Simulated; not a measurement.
# CaGaSiH: an axial (c/a) deformation path

One table from this session's results is given with a row withheld; the runs are named, their logs left out.

Program: an electronic-structure code. Level of theory: DFT r2SCAN, scalar-relativistic, plane waves, PAW. These are calculated values, not measurements.

## Starting point

It takes space group P3m1 (No. 156, trigonal). Conventional cell: a = 4.091 Å, b = 4.091 Å, c = 4.763 Å, α = 90.00°, β = 90.00°, γ = 120.00°. Ca (site symmetry 3m) is surrounded by 3 H at 2.39 Å. Ga (site symmetry 3m) is surrounded by 1 H at 1.75 Å and 3 Si at 2.43 Å. Si (site symmetry 3m) has 3 Ga at 2.43 Å in its first shell of neighbours. H (site symmetry 3m) has 1 Ga at 1.75 Å and 3 Ca at 2.39 Å in its first shell of neighbours.

As a file:

```cif
data_structure
_symmetry_space_group_name_H-M 'P3m1'
_symmetry_Int_Tables_number 156
_cell_length_a 4.0911
_cell_length_b 4.0911
_cell_length_c 4.7628
_cell_angle_alpha 90.000
_cell_angle_beta 90.000
_cell_angle_gamma 120.000
_cell_volume 69.04
loop_
_atom_site_label
_atom_site_type_symbol
_atom_site_symmetry_multiplicity
_atom_site_Wyckoff_symbol
_atom_site_fract_x
_atom_site_fract_y
_atom_site_fract_z
_atom_site_occupancy
Ca1 Ca 1 b 0.33333 0.66667 0.00000 1
Ga1 Ga 1 a 0.00000 0.00000 0.55680 1
Si1 Si 1 c 0.66667 0.33333 0.43370 1
H1 H 1 a 0.00000 0.00000 0.92500 1
```

No relaxation comes first: the listed cell is the starting point.

The first run:

At fixed volume and fractional coordinates, lengths along (0.000, 0.000, 1.000) are scaled against those across it; ρ is that ratio over its starting value.

Contents of input.yaml:

```yaml
crystal:
  lattice:
    - [4.3188416356, 0.0, 0.0]
    - [-2.1594208178, 3.7402265713, 0.0]
    - [0.0, 0.0, 4.2737419467]
  atoms:
    - { symbol: Ca, position: [0.3333333333, 0.6666666667, 0.0] }
    - { symbol: Ga, position: [0.0, 0.0, 0.5568] }
    - { symbol: Si, position: [0.6666666667, 0.3333333333, 0.4337] }
    - { symbol: H, position: [0.0, 0.0, 0.925] }
basis:
  ecutwfc: 500
kpoints:
  mp_grid: { grid: [12, 12, 8] }
hamiltonian:
  xc: r2scan
scf:
  occupations: { method: gaussian, width: 0.05 }
output:
  forces: true
  stress: true
  eigenvalues: true
```

Command:

```
> dft run input.yaml --threads 1 --pin off --max-ram 2560MiB --backend cpu --events-out ev --progress --plain --runs-dir out
```

Among the steps run: ρ = 0.850; ρ = 1.200; Point ρ = 0.920; ρ = 1.100; At ρ = 0.960; Point ρ = 1.050; ρ = 0.800; Point ρ = 1.300.

One of the session's tables, all rows but one given; the rest of the session is left out.

The scan, with free energies counted from the undisturbed cell:

| ρ | ΔE (meV/atom) | pressure (GPa) | gap on the mesh (eV) |
| --- | --- | --- | --- |
| 0.800 | 182.4 | -2.6 | 0.00 |
| 0.850 | 99.9 | -2.7 | 0.35 |
| 0.920 | 28.2 | -2.3 | 0.27 |
| 0.960 | ? | ? | ? |
| 1.000 | 0.0 | -1.1 | 0.49 |
| 1.050 | 6.3 | -0.1 | 0.58 |
| 1.100 | 28.1 | 1.2 | 0.23 |
| 1.200 | 109.8 | 4.0 | 0.00 |
| 1.300 | 227.5 | 7.0 | 0.00 |

**Question.** Estimate the row for ρ = 0.960.

Worked estimate for «ΔE (meV/atom)». A straight line through the neighbours (0.920, 28.2) and (1.000, 0.0) gives 28.2 + (0.0 − 28.2) × (0.960 − 0.920) / (1.000 − 0.920) = 14.1; a parabola fitted to 4 rows on both sides gives 7.3.

**Answer.** ΔE (meV/atom): 7.7; pressure (GPa): -1.8; gap on the mesh (eV): 0.35. In «ΔE (meV/atom)» the line misses by +6.4 and the parabola by -0.4.

Where the gap reads zero, the mesh chosen for the insulator is on the coarse side.

Cost: 8 of the runs behind this (r2SCAN single point; inputs of 4 atoms) took 40 to 52 s of wall time each (median 42 s), on one thread of Arm Neoverse V1. The hosts were shared with other jobs. The program was a development build.
